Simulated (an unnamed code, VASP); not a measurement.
TiNi: VASP beside the unnamed code

```xyz
4
Lattice="2.9216 0.0000 0.0000 0.0000 4.1602 0.0000 -0.6531 0.0000 4.6835" Properties=species:S:1:pos:R:3 pbc="T T T"
Ni   -0.0011    3.1202    0.8187
Ni    2.2697    1.0401    3.8648
Ti    1.5361    1.0401    1.3189
Ti    0.7325    3.1202    3.3646
```

Change from the starting cell: volume scaled by 1.04.

Alike in both runs: task single point; functional PBE; k mesh 9 × 7 × 6; occupations fermi-dirac, width 0.05 eV; collinear spin, ferromagnetic start.

|  | VASP | unnamed code |
| --- | --- | --- |
| version | VASP 6.6.1 | unnamed code |
| potentials or method | VASP PAW PBE potentials, release 64 (Ni, Ti_sv) | unnamed-code PAW |
| plane-wave cutoff (eV) | 520 | 420 |
| valence electrons in the cell | 44 | 60 |

The unnamed code gave:

* gap on the k mesh at the Fermi level (eV): none
* pressure (GPa): -5.1
* largest component of the traceless stress (GPa): 1.58
* rms of the force components (eV/Å): 0.058
* net moment per atom (μB): 0.00

Q: Which values does VASP return?

A: gap on the k mesh at the Fermi level (eV): none; pressure (GPa): -5.1; largest component of the traceless stress (GPa): 1.57; rms of the force components (eV/Å): 0.054; net moment per atom (μB): 0.00.

Atom by atom the forces differ by 0.004 eV/Å (rms over components). A gap of «none» marks a metal or a gap that the smearing closes. With one functional, cell and mesh, what is left measures potentials, basis and numerics. The two sets of potentials don't hold the same shells in valence.

Caveats: the starting moments weren't kept (unnamed code).

How long it took:

|  | VASP | unnamed code |
| --- | --- | --- |
| wall time | not given | 12 s |
| run on | 1 core | 2 threads |
| processor | Intel Xeon Platinum 8488C (Sapphire Rapids) | Intel Xeon Platinum 8581C (Emerald Rapids) |
| launch command | `mpirun -np 1 vasp_std > vasp.out` | `dft run input.yaml --threads 2 --pin off --max-ram 5120MiB --backend cpu --events-out ev --progress --plain --runs-dir out` |

Each run was timed once on a shared host, so it is rough. A run may also have computed things that aren't shown. The unnamed code was a development build.
